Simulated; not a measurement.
# HfRh3 (Pm-3m) under several functionals

Plane-wave DFT with scalar-relativistic PAW potentials. The same structure was relaxed (cell and atoms, symmetry kept) in separate runs at each level. No spin polarisation.

```csv
level,cutoff (eV),k mesh,V (Å³/atom),a (Å),B0 (GPa)
LDA,420,12×12×12,14.422,3.864,–
PBEsol,420,12×12×12,14.769,3.895,246
PBE,420,12×12×12,15.363,3.946,219
```

**Question.** Where does r2SCAN (500 eV, k mesh 12×12×12) fall?

**Answer.** V (Å³/atom) 15.010, a (Å) 3.916. Its volume is between those of PBEsol and PBE. The usual order of volumes, LDA < PBEsol < PBE, holds here (14.422, 14.769, 15.363 Å³/atom). As a rule LDA overbinds; PBEsol, built on the gradient expansion of slowly varying densities, lies between LDA and PBE; PBE's stronger gradient term for exchange weakens bonds. r2SCAN lies 2.3 % under PBE in volume. B0 goes from 245.9 to 218.7 GPa as the volume grows by 4.0 %; on one curve with B' = 4.7 the volume alone, B ∝ V^(−B'), would give 204.2 GPa, and the rest of the difference is the functional's own stiffness.

Spin–orbit coupling is left out, which can shift energies with elements as heavy as these.

Time and hardware: 15 of the runs behind this (inputs of 4 atoms) needed 9.2 s to 2.8 min of wall time each (median 25 s), on one thread of various Arm Neoverse and Intel Xeon processors. The hosts were shared, and the program was a development build.
